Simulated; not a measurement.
Runs of the program on BeTe. Symmetry: F-43m, No. 216, cubic system. Conventional cell: a = 5.540 Å, b = 5.540 Å, c = 5.540 Å, α = 90.00°, β = 90.00°, γ = 90.00°. Around Te (site symmetry -43m) lie 4 Be at 2.40 Å. Be (site symmetry -43m) has 4 Te at 2.40 Å as nearest neighbours.

```csv
task,level,spin,cell,cutoff (eV),smearing,points for each segment of the path,gap on the mesh (eV),pressure (GPa),relaxed volume (Å³/atom)
band structure,HSEsol,off,as given,420,fermi-dirac 0.05 eV,4,2.46,2.5,-
band structure,r2SCANh,"SOC, no magnetisation","atoms moved at random, drawn with an rms of 0.05 Å",500,gaussian 0.1 eV,4,(c),4.4,-
relaxation of cell and atoms,HSE06,off,relaxed,420,fermi-dirac 0.05 eV,-,2.69,0.0,(b)
relaxation of cell and atoms,HSE03,off,relaxed,420,fermi-dirac 0.05 eV,-,2.53,0.0,(a)
```

Alike in all rows: potentials or basis built-in PAW; k mesh 4 × 4 × 4; the mesh is coarse, so values aren't converged.

Q: Estimate the missing entries.

A: (a) 22.52; (b) 22.47; (c) 2.34.

Caveats: all runs use coarse meshes; the PAW data sets come from PBE, with cores solved anew for the run's functional, which leaves a small shift of forces and pressure; spin-orbit coupling is left out, which moves the levels of the heavy elements (some runs); the thresholds are loose for stress (some runs); the plane-wave basis is chosen anew once the cell has moved, so the energies of steps on either side of that aren't comparable (some runs).

A k mesh can miss the band edges, and rows without SOC leave out spin-orbit coupling on Te.

Wall times with 2 atoms in the input: HSE03 cell relaxation, 70 s; HSE06 cell relaxation, 72 s; HSEsol band structure, 3.1 min; r2SCANh band structure with spin-orbit coupling, 22 min. They ran on 2 threads of Intel Xeon at 2.5 GHz (Skylake/Cascade Lake). Each time covers all that its run computed. The hosts were shared, so the times are rough. The program was a development build.
